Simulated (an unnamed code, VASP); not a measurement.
CsI: VASP beside the unnamed code

File INCAR:

```
SYSTEM = CsI
PREC     = Accurate       ! precision mode
ENCUT    = 600            ! plane-wave cutoff, eV
EDIFF    = 1E-7           ! SCF threshold, eV
ISMEAR   = -1             ! smearing method
SIGMA    = 0.05           ! smearing width, eV
LREAL    = .FALSE.        ! projectors in reciprocal space
LASPH    = .TRUE.         ! aspherical terms in the spheres
NELM     = 80             ! most SCF steps
ALGO     = Normal         ! electronic algorithm
ISIF     = 3              ! what is computed and relaxed
LWAVE    = .FALSE.        ! write WAVECAR
LCHARG   = .FALSE.        ! write CHGCAR
GGA      = RP             ! functional
IVDW     = 13             ! dispersion correction
IBRION   = 2              ! ionic algorithm
NSW      = 40             ! ionic steps
EDIFFG   = -0.01          ! ionic threshold
```

KPOINTS

```
regular mesh
0
G
  6 6 6
  0 0 0
```

The input POSCAR:

```
CsI
1.0
    0.0000000000      3.9050812520      3.9050812520
    3.9050812520      0.0000000000      3.9050812520
    3.9050812520      3.9050812520      0.0000000000
Cs I
1 1
Direct
    0.0000000000      0.0000000000      0.0000000000
    0.5000000000      0.5000000000      0.5000000000
```

Contents of input.yaml:

```yaml
crystal:
  lattice:
    - [0.0, 3.905081252, 3.905081252]
    - [3.905081252, 0.0, 3.905081252]
    - [3.905081252, 3.905081252, 0.0]
  atoms:
    - { symbol: Cs, position: [0.0, 0.0, 0.0] }
    - { symbol: I, position: [0.5, 0.5, 0.5] }
hamiltonian:
  xc: rpbe
  pseudopotentials: { kind: paw }
  dispersion: d4
kpoints:
  mp_grid: { grid: [6, 6, 6] }
scf:
  occupations: { method: fermi_dirac, width: 0.05 }
output:
  forces: true
  stress: true
  eigenvalues: true
relax:
  f_tol: 0.01
  max_steps: 40
  cell: { stress_tol: 0.05 }
```

The cell comes from a database or a generator and needn't be the stable form of this composition.

Alike in both runs: task relaxation of cell and atoms; functional RPBE; dispersion D4; k mesh 6 × 6 × 6; occupations fermi-dirac, width 0.05 eV; no spin polarisation.

|  | VASP | unnamed code |
| --- | --- | --- |
| version | VASP 6.6.1 | unnamed code |
| potentials or method | VASP PAW PBE potentials, release 64 (Cs_sv, I) | unnamed-code PAW |
| plane-wave cutoff (eV) | 600 | 420 |
| valence electrons in the cell | 16 | 26 |

```tsv
	VASP	unnamed code	unnamed code less VASP
gap on the k mesh at the Fermi level, each at its own relaxed structure (eV)	4.10	4.12	+0.019
relaxed volume (Å³/atom)	62.17	61.90	-0.269
relaxed cell length with the largest relative difference (Å)	5.603	5.594	-0.0081
energy change over the relaxation (meV/atom)	-3	-3	+0.3
```

The two sets of potentials don't hold the same shells in valence.

Caveats: spin-orbit coupling is left out, which moves the levels of the heavy elements; the PAW data sets were made with another functional, which shifts forces and pressure a little (VASP); the plane-wave basis is chosen anew once the cell has moved, so the energies of steps on either side of that aren't comparable (unnamed code); the PAW data sets come from PBE, with cores solved anew for the run's functional, which leaves a small shift of forces and pressure (unnamed code). A k mesh can miss the band edges. Expect the measured gap to be larger: semilocal functionals such as RPBE lack the derivative discontinuity.

How long it took:

|  | VASP | unnamed code |
| --- | --- | --- |
| wall time | not given | 5.3 s |
| run on | 1 core | 2 threads |
| processor | Intel Xeon Platinum 8375C (Ice Lake) | Arm Neoverse V2 |
| launch command | `mpirun -np 1 vasp_std > vasp.out` | `dft run input.yaml --threads 2 --pin off --max-ram 5632MiB --backend cpu --events-out ev --progress --plain --runs-dir out` |

Each time is that of a single run on a shared host, so it is rough. The unnamed code's time covers its whole relaxation, of 4 steps. The unnamed code was a development build.
